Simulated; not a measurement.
Relaxing VSeS

The calculation used DFT PBEsol, scalar-relativistic, plane waves, PAW. Settings: 420 eV cutoff, 12×6×6 k-mesh, Gaussian smearing of 0.10 eV, no spin polarisation.

What was changed: 2 of 4 S sites taken by Se, cell and atoms relaxed.

Input:

```yaml
crystal:
  lattice:
    - [-1.6007769666, -2.7726270377, 0.0]
    - [-4.8023308997, 2.7726270378, 0.0]
    - [0.0, 0.0, -5.9493170063]
  atoms:
    - { symbol: V, position: [0.5, 0.5, 0.0] }
    - { symbol: V, position: [0.0, 0.0, 0.0] }
    - { symbol: Se, position: [1.0, 0.3333333333, 0.2549056074] }
    - { symbol: Se, position: [0.5, 0.8333333333, 0.2549056074] }
    - { symbol: S, position: [0.0, 0.6666666667, 0.7450943926] }
    - { symbol: S, position: [0.5, 0.1666666667, 0.7450943926] }
basis:
  ecutwfc: 420
kpoints:
  mp_grid: { grid: [12, 6, 6] }
hamiltonian:
  xc: pbesol
scf:
  occupations: { method: gaussian, width: 0.1 }
output:
  forces: true
  stress: true
  eigenvalues: true
relax:
  adjacent_minimum: "off"
  f_tol: 0.015
  max_steps: 60
  cell: { stress_tol: 0.15 }
```

F is the free energy. Steps run on the plane waves of an earlier cell, but the last one, and at times one on the way, on a freshly chosen basis, so a repeated geometry can differ a little in energy.

Steps:

| step | F − F(1) (eV) | largest force component (eV/Å) | V (Å³/atom) | P (GPa) |
| --- | --- | --- | --- | --- |
| 1 | 0.0000 | 2.216 | 17.603 | 0.64 |
| 2 | -0.2307 | 0.533 | 17.626 | -0.60 |
| 3 | -0.2464 | 0.075 | 17.670 | 0.41 |
| 4 | -0.2475 | 0.015 | 17.622 | 0.00 |
| 5 | -0.2475 | 0.015 | 17.622 | 0.00 |

Relaxed structure:

```xyz
6
Lattice="-1.6020 -2.7747 0.0000 -4.8019 2.7724 0.0027 0.0025 -0.0014 -5.9518" Properties=species:S:1:pos:R:3 pbc="T T T"
V    -3.2019   -0.0012    0.0767
V     0.0000    0.0000    0.0754
Se   -3.2032   -1.8502   -1.5523
Se   -4.8032    0.9233   -1.5510
S    -3.1982    1.8465   -4.4723
S    -1.5982   -0.9271   -4.4736
```

It takes space group P3m1 (No. 156, trigonal). The conventional cell has a = 3.203 Å, b = 3.203 Å, c = 5.952 Å, α = 90.00°, β = 90.00°, γ = 120.00°. V (site symmetry 3m) is surrounded by 3 S at 2.32 Å and 3 Se at 2.46 Å. Se (site symmetry 3m) is surrounded by 3 V at 2.46 Å. Around S (site symmetry 3m) lie 3 V at 2.32 Å.

The run converged. The run took about 2.2 core-minutes.